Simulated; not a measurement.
Input file of a DFT run on GdPt2Si2 with the program:

```yaml
crystal:
  lattice:
    - [4.2192531146, 0.0, 0.0]
    - [0.0, 4.1770605835, 0.0]
    - [0.0, 0.0, 9.8893267687]
  atoms:
    - { symbol: Gd, position: [0.0, 0.5, 0.746189369], spin: 7.68 }
    - { symbol: Gd, position: [0.5, 0.0, 0.253810631], spin: 7.68 }
    - { symbol: Si, position: [0.0, 0.0, 0.5] }
    - { symbol: Si, position: [0.5, 0.5, 0.5] }
    - { symbol: Si, position: [0.0, 0.5, 0.1335781697] }
    - { symbol: Si, position: [0.5, 0.0, 0.8664218303] }
    - { symbol: Pt, position: [0.0, 0.0, 0.0] }
    - { symbol: Pt, position: [0.5, 0.5, 0.0] }
    - { symbol: Pt, position: [0.0, 0.5, 0.3771033971] }
    - { symbol: Pt, position: [0.5, 0.0, 0.6228966029] }
basis:
  ecutwfc: 420
  ecutrho_ratio: 4
kpoints:
  mp_grid: { grid: [6, 6, 4] }
hamiltonian:
  xc: pbe
scf:
  occupations: { method: gaussian, width: 0.05 }
output:
  forces: true
  stress: true
  eigenvalues: true
  populations: true
magnetization:
  spin_polarized: true
```

Launched as:
```sh
dft run input.yaml --threads 4 --pin off --max-ram 8192MiB --backend cpu --events-out ev --progress --plain --runs-dir out
```

The chain of runs began from a cell as deposited in COD, expanded in volume.

Output, machine lines left out:

```
Gd: projections on atomic orbitals take those of the free atom [Kr 4d10] 4f7 5s2 5p6 5d1 6s2, of charge +0.00 (hamiltonian.pseudopotentials.projection_atoms); the dataset's partial waves leave at most 2.5e-4 of an orbital's norm unspanned inside its sphere
Pseudopotentials: kind: paw
Pseudopotential: Gd, paw, valence charge 18, recommended cutoff 420 eV (normal), Gd.paw
Pseudopotential: Si, paw, valence charge 4, recommended cutoff 420 eV (normal), Si.paw
Pseudopotential: Pt, paw, valence charge 18, recommended cutoff 420 eV (normal), Pt.paw
Crystal: 10 atoms, lattice volume = 174.290 Å³
Basis set: ecut = 420 eV, 3367 PW (Γ), exchange–correlation on 60×60×144 points (8 copies of the dense FFT grid, shifted against one another)
Bands: 84, of which v1, the nominal top of the filled ones, is band 62 counted from 1 (61 counted from 0)
Symmetry: 8 space group operations
Space group: Pmmn (ITA 59), of the structure as read, at distance tolerance 5.6e-5 Å
Magnetic group: BNS 59.405 (UNI 503), of the structure as read, at distance tolerance 5.6e-5 Å
k-points: 48 of 144
Initial density: superposition of atomic densities (chi_scale 0.1, normalization cell, long waves kept (reshape's long-wave potential 0.09 eV rms))
Starting moments: Σ|m| = 15.36 μB on 2 of 10 sites
Initial wavefunctions: pseudopotential atomic-orbital guess
Functional: x = pbe(κ = 0.804, μ = 0.21951), c = pbe(β = 0.06672)
```

```
SCF iter   1: F=—  HF=-71324.579486 eV  |F-HF|=—  |Δ(HF+E_count)|=         —  Δρ=8.36e-2 (↑8.36e-2 ↓8.17e-2)  dr2=9.84e1  dr2_m=7.66e-2  M=13.637 μB ∫|m|=14.181 μB
Mixer restart at iter 1: flushing history
SCF iter   2: F=—  HF=-71312.620937 eV  |F-HF|=—  |Δ(HF+E_count)|=    1.20e1  Δρ=3.57e-2 (↑3.49e-2 ↓3.57e-2)  dr2=1.88e1  dr2_m=6.08e-2  M=13.647 μB ∫|m|=14.013 μB
SCF iter   3: F=—  HF=-71310.232102 eV  |F-HF|=—  |Δ(HF+E_count)|=    2.39e0  Δρ=1.36e-2 (↑1.21e-2 ↓1.36e-2)  dr2=7.96e-1  dr2_m=5.89e-2  M=13.736 μB ∫|m|=13.933 μB
SCF iter   4: F=—  HF=-71310.343414 eV  |F-HF|=—  |Δ(HF+E_count)|=   1.11e-1  Δρ=9.30e-3 (↑5.02e-3 ↓9.30e-3)  dr2=4.49e-1  dr2_m=3.56e-2  M=13.788 μB ∫|m|=13.987 μB
SCF iter   5: F=—  HF=-71310.548320 eV  |F-HF|=—  |Δ(HF+E_count)|=   2.05e-1  Δρ=6.81e-3 (↑2.01e-3 ↓6.81e-3)  dr2=1.30e-1  dr2_m=1.58e-2  M=13.970 μB ∫|m|=14.130 μB
SCF iter   6: F=—  HF=-71310.626342 eV  |F-HF|=—  |Δ(HF+E_count)|=   7.80e-2  Δρ=3.88e-3 (↑1.67e-3 ↓3.88e-3)  dr2=7.30e-2  dr2_m=6.73e-3  M=14.096 μB ∫|m|=14.234 μB
SCF iter   7: F=—  HF=-71310.630647 eV  |F-HF|=—  |Δ(HF+E_count)|=   4.30e-3  Δρ=2.22e-3 (↑2.22e-3 ↓1.51e-3)  dr2=4.25e-2  dr2_m=1.36e-3  M=14.336 μB ∫|m|=14.433 μB
SCF iter   8: F=—  HF=-71310.629311 eV  |F-HF|=—  |Δ(HF+E_count)|=   1.34e-3  Δρ=6.76e-4 (↑6.76e-4 ↓3.74e-4)  dr2=2.04e-3  dr2_m=2.74e-4  M=14.308 μB ∫|m|=14.411 μB
SCF iter   9: F=—  HF=-71310.630186 eV  |F-HF|=—  |Δ(HF+E_count)|=   8.76e-4  Δρ=3.32e-4 (↑1.52e-4 ↓3.32e-4)  dr2=7.14e-4  dr2_m=2.17e-5  M=14.304 μB ∫|m|=14.409 μB
SCF iter  10: F=—  HF=-71310.630139 eV  |F-HF|=—  |Δ(HF+E_count)|=   4.78e-5  Δρ=1.01e-4 (↑5.23e-5 ↓1.01e-4)  dr2=2.83e-5  dr2_m=7.77e-6  M=14.316 μB ∫|m|=14.419 μB
SCF iter  11: F=—  HF=-71310.630136 eV  |F-HF|=—  |Δ(HF+E_count)|=   2.72e-6  Δρ=4.00e-5 (↑4.00e-5 ↓2.81e-5)  dr2=3.02e-6  dr2_m=1.44e-6  M=14.322 μB ∫|m|=14.425 μB
SCF iter  12: F=—  HF=-71310.630137 eV  |F-HF|=—  |Δ(HF+E_count)|=   1.06e-6  Δρ=9.03e-6 (↑9.03e-6 ↓7.07e-6)  dr2=5.49e-7  dr2_m=4.57e-8  M=14.325 μB ∫|m|=14.428 μB
SCF iter  13: F=-71310.630137 eV  HF=-71310.630137 eV  |F-HF|=6.21e-8  |Δ(HF+E_count)|=   1.09e-7  Δρ=4.13e-6 (↑4.13e-6 ↓2.59e-6)  dr2=7.92e-8  dr2_m=1.31e-8  M=14.325 μB ∫|m|=14.428 μB
```

```
SCF 1 converged in 13 iterations: F = -71310.630137 eV  dr2 = 7.92e-8
SCF converged after 13 iterations
Magnetization: 14.3253 μB (69.1627 up, 54.8373 down)
Absolute magnetization: 14.4304 μB (∫|ρ↑−ρ↓|, with the PAW one-centre terms)
Per-site moments (μB) at R_I (Å): [(6.98098, 1.31911), (6.98098, 1.31911), (-0.00910, 0.99677), (-0.00910, 0.99677), (0.00134, 0.99342), (0.00134, 0.99342), (0.06988, 1.01938), (0.06988, 1.01938), (0.00281, 0.99342), (0.00281, 0.99342)]
Free energy (F): -71310.630137 eV
E sigma→0 (E₀):  -71310.625102 eV
Entropy (-TS):   -0.010070 eV (-1.007 meV/atom)
Fermi energy:    16.418939 eV
--- Per-component energies (eV) ---
  E_band       = -811.701547
  E_kinetic    = 3533.923394
  E_local      = -12408.448640  (includes V_loc(G=0)·N_el)
  E_nonlocal   = 1468.555671
  E_hartree    = 4943.279618
  E_xc         = -1746.095476
  E_vxc        = -1920.103931  (∫ρ·V_xc dr)
  E_paw        = -52764.973297  (= ΣΔE_a)
  E_vpaw       = -1372.170613  (= ΣTr[D̂ρ^β])
  E_aug_tail   = 0.000822  (compensation charges beyond the density's cutoff)
  E_ewald      = -14336.862157
  E_smearing   = -0.010070  (= −TS)
--- Forces (eV/Å), atoms counted from 1 ---
  atom   1  Gd     0.00000000     0.00000000    -0.00435419
  atom   2  Gd     0.00000000     0.00000000     0.00435419
  atom   3  Si     0.00000000     0.00000000     0.09081514
  atom   4  Si     0.00000000     0.00000000    -0.09081514
  atom   5  Si     0.00000000     0.00000000     0.11710705
  atom   6  Si     0.00000000     0.00000000    -0.11710705
  atom   7  Pt     0.00000000     0.00000000    -0.03105567
  atom   8  Pt     0.00000000     0.00000000     0.03105567
  atom   9  Pt     0.00000000     0.00000000    -0.09408984
  atom  10  Pt     0.00000000     0.00000000     0.09408984
--- Stress (GPa, compression-positive) ---
        0.840203       0.000000       0.000000
        0.000000       2.591613       0.000000
        0.000000       0.000000       1.308854
  P = ⅓ Tr σ = 1.5802 GPa (15.802 kbar)
--- Löwdin populations: 10 sites ---
  site symbol       q [e]    m [muB]
     0     Gd     17.8350     7.1030
     1     Gd     17.8350     7.1030
     2     Si      4.1704    -0.0189
     3     Si      4.1704    -0.0189
     4     Si      4.2910     0.0117
     5     Si      4.2910     0.0117
     6     Pt     17.6418     0.0656
     7     Pt     17.6418     0.0656
     8     Pt     17.6063     0.0014
     9     Pt     17.6063     0.0014
```

In short (PBE): pressure 1.6 GPa, gap on the mesh zero (metallic), site spin moments Gd 6.98; Pt 0.07 μB, largest force component 0.117 eV/Å.

Cost: 38 s on 4 threads of Arm Neoverse V2, with other jobs on the host, peak memory 1.3 GiB.

Total energies depend on the potentials used, so only differences within one code and one set of settings carry meaning.

Without a U the 4f levels of Gd lie too near the Fermi level, so their share of the states there, and what hangs on it, is overstated. These numbers lack spin–orbit coupling. Site moments are of spin, integrated over atomic spheres.
